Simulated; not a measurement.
Stress against strain in YB$_{2}$

```
CELL_PARAMETERS angstrom
3.30420 0.00000 0.00000
-1.65210 2.86152 0.00000
0.00000 0.00000 3.84650
ATOMIC_POSITIONS crystal
Y 0.00000 0.00000 0.00000
B 0.33333 0.66667 0.50000
B 0.66667 0.33333 0.50000
```

Atoms are numbered in the order listed.

The conventional cell has a = 3.304 Å, b = 3.304 Å, c = 3.846 Å, α = 90.00°, β = 90.00°, γ = 120.00°. Y (atom 1) has 12 B at 2.71 Å as nearest neighbours. B (atom 2) is surrounded by 3 B at 1.91 Å.

The cell comes from COD entry 1510853, which wasn't checked; take it as a given geometry.

Spin polarisation is left out, and whether a magnetic state lies lower isn't shown here.

All numbers below come from an electronic-structure code, DFT, PBEsol, all-electron LAPW, scalar-relativistic.

Settings: a Γ-centred 11×11×9 k mesh, Fermi–Dirac smearing of 0.03 eV, basis error target 1 meV/atom, no spin polarisation.

The strain is applied along the Cartesian axes of the cell as listed (the other components stay zero). Fractional coordinates are held (clamped ions).

σ is the change of stress from the unstrained cell, whose pressure is -4.05 GPa (positive in compression); in σ tension is positive, so slopes are stress–strain coefficients at that pressure. In a metal the k mesh adds noise.

Only quantities that a quadratic follows smoothly over the whole series are listed; rougher ones are left out.

| εxx = εyy | σzz (GPa) | σxx (GPa) |
| --- | --- | --- |
| -0.0200 | -3.08 | -8.75 |
| -0.0100 | -1.47 | -4.19 |
| 0.0000 | 0.00 | 0.00 |
| 0.0200 | 2.39 | 7.50 |

**Question.** Fit the series and read off the stiffness at zero strain.

**Answer.** Least-squares fits y = p0 + p1 x + p2 x² to the rows give σzz (GPa): p1 = 137, p2 = -850; σxx (GPa): p1 = 406, p2 = -1600. So C13 + C23 = 137 GPa and C11 + C12 = 406 GPa, for these axes.

**Question.** One run, at εxx = εyy = 0.0100, is withheld. Predict its row.

**Answer.** The fits give 1.28, 3.91; the run gave 1.28, 3.89.

Run times: 5 timed runs behind this (inputs of 3 atoms) took 8.2 to 26 s of wall time each (median 8.8 s), on one thread of Arm Neoverse V1 or Intel Xeon 6975P-C (Granite Rapids). Launch command: `dft run input.yaml --threads 1 --pin off --max-ram 4096MiB --backend cpu --events-out ev --progress --plain --runs-dir out`. The hosts were shared, and the program was a development build.
